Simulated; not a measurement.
The calculation used DFT PBE, scalar-relativistic, plane waves, PAW. Settings: cutoff 420 eV, Γ-centred meshes spaced at most about 0.3 Å⁻¹, and about 0.25 Å⁻¹ or finer for metals (2π included), Gaussian smearing. No spin polarisation in the final relaxations.

All energies are static (0 K, no zero-point motion). Lower structures may exist.

Problem. Which of these relaxed structures of ZrSi is the lowest in energy?
A.

Space group P-6m2 (No. 187). a = 3.149 Å, b = 3.149 Å, c = 4.357 Å, α = 90.00°, β = 90.00°, γ = 120.00°
```tsv
atom	site	symmetry	x	y	z
Zr	1f	-6m2	0.6667	0.3333	0.5000
Si	1a	-6m2	0.0000	0.0000	0.0000
```

B.

Space group Fm-3m (No. 225). a = 5.396 Å, b = 5.396 Å, c = 5.396 Å, α = 90.00°, β = 90.00°, γ = 90.00°
```
atom  site  symmetry       x       y       z
  Zr    4b      m-3m  0.5000  0.0000  0.0000
  Si    4a      m-3m  0.0000  0.0000  0.0000
```

C.

Space group Cmcm (No. 63). a = 3.771 Å, b = 9.958 Å, c = 3.773 Å, α = 90.00°, β = 90.00°, γ = 90.00°
```json
{"atom": "Zr", "site": "4c", "symmetry": "m2m", "x": "0.5000", "y": "0.6451", "z": "0.2500"}
{"atom": "Si", "site": "4c", "symmetry": "m2m", "x": "0.5000", "y": "0.9215", "z": "0.2500"}
```

Solution. C. It has the CrB type, space group Cmcm (No. 63); the next, B, with the rock salt type, space group Fm-3m (No. 225), lies 242 meV/atom higher. Counting Si atoms around Zr (those within 1.25 times the shortest such distance or 1.15 times the sum of covalent radii), the lowest has Zr 7 and the next has Zr 6. The lowest holds Si–Si chains (shortest 2.45 Å); in the next the shortest Si–Si distance is 3.82 Å.

A magnetic state wasn't ruled out in cells without spin, among them P-6m2. The Cmcm cell at 17.7 Å³/atom was relaxed from a cell as deposited in COD. Cells relaxed within their symmetry can be saddle points. Some candidate types were left out of the draw beforehand, so a known form may be missing.

Time and hardware: 3 of the runs behind this (PBE cell relaxation; inputs of 2 to 4 atoms) took 7.3 to 69 s of wall time each, on one thread of AMD EPYC 9R45 (Zen 5). Launch command: `dft run input.yaml --threads 1 --pin off --max-ram 2560MiB --backend cpu --events-out ev --progress --plain --runs-dir out`. The hosts were shared with other jobs. The program was a development build.
